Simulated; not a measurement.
# TiPd3: response to a stretch of c alone

The task here is to estimate one member of a computed series from the others.

Program: an electronic-structure code. Level of theory: DFT PBEsol, scalar-relativistic, plane waves, PAW. These are calculated values, not measurements.

3 further runs of the same task are left out: 3 set aside as unsound or not needed.

## Starting point

Symmetry: Pm-3m, No. 221, cubic system. Conventional cell: a = 3.867 Å, b = 3.867 Å, c = 3.867 Å, α = 90.00°, β = 90.00°, γ = 90.00°. Ti (site symmetry m-3m) is surrounded by 12 Pd at 2.73 Å. Pd (site symmetry 4/mmm) is surrounded by 4 Ti at 2.73 Å and 8 Pd at 2.73 Å.

Coordinates:

```cif
data_structure
_symmetry_space_group_name_H-M 'Pm-3m'
_symmetry_Int_Tables_number 221
_cell_length_a 3.8672
_cell_length_b 3.8672
_cell_length_c 3.8672
_cell_angle_alpha 90.000
_cell_angle_beta 90.000
_cell_angle_gamma 90.000
_cell_volume 57.84
loop_
_atom_site_label
_atom_site_type_symbol
_atom_site_symmetry_multiplicity
_atom_site_Wyckoff_symbol
_atom_site_fract_x
_atom_site_fract_y
_atom_site_fract_z
_atom_site_occupancy
Ti1 Ti 1 a 0.00000 0.00000 0.00000 1
Pd1 Pd 3 c 0.00000 0.50000 0.50000 1
```

It is the result of an earlier relaxation at this level (volume 14.46 Å³/atom; gap on the mesh: none (metal)).

The first run:

Input file input.yaml:

```yaml
crystal:
  lattice:
    - [3.8672404789, 0.0, 0.0]
    - [0.0, 3.8672404789, 0.0]
    - [0.0, 0.0, 3.8672404789]
  atoms:
    - { symbol: Ti, position: [0.0, 0.0, 0.0] }
    - { symbol: Pd, position: [0.0, 0.5, 0.5] }
    - { symbol: Pd, position: [0.5, 0.0, 0.5] }
    - { symbol: Pd, position: [0.5, 0.5, 0.0] }
basis:
  ecutwfc: 420
kpoints:
  mp_grid: { grid: [14, 14, 14] }
hamiltonian:
  xc: pbesol
scf:
  occupations: { method: gaussian, width: 0.1 }
output:
  forces: true
  stress: true
  eigenvalues: true
```

Command:

```sh
> dft run input.yaml --threads 1 --pin off --max-ram 2560MiB --backend cpu --events-out ev --progress --plain --runs-dir out
```

Among the steps run: Reference cell for the strains; Strain -1.5 %; Strain +1.5 %; The cell strained by -3.0 %; The cell strained by +3.0 %; Strain -4.5 %; At +4.5 %.

One table of the session follows, with a row left open; its other results are not shown here.

Lengths are those of the vectors of the cell that was run; stresses in GPa:

| strain (%) | ΔE (meV/atom) | c (Å) |
| --- | --- | --- |
| -4.5 | 29.9 | 3.693 |
| -3.0 | 12.9 | 3.751 |
| -1.5 | 3.1 | 3.809 |
| +0.0 | 0.0 | 3.867 |
| +1.5 | 3.0 | 3.925 |
| +3.0 | ? | ? |
| +4.5 | 25.6 | 4.041 |

**Question.** Estimate the row for strain (%) = +3.0.

Worked estimate for «ΔE (meV/atom)». A straight line through the neighbours (1.5, 3.0) and (4.5, 25.6) gives 3.0 + (25.6 − 3.0) × (3.0 − 1.5) / (4.5 − 1.5) = 14.3; a parabola fitted to 3 rows on both sides gives 11.5.

**Answer.** ΔE (meV/atom): 11.7; c (Å): 3.983. In «ΔE (meV/atom)» the line misses by +2.6 and the parabola by -0.2.

ΔE is over the unstrained cell. Stress in GPa, positive in compression, on the Cartesian axes of the input. 

Wall-clock times with 4 atoms in the input: PBEsol single point (7 runs), 9.6 to 33 s each on one thread of Arm Neoverse V2; PBEsol cell relaxation, 39 s on one thread of Arm Neoverse V1. This isn't a like-for-like benchmark. The hosts were shared, and the program was a development build.
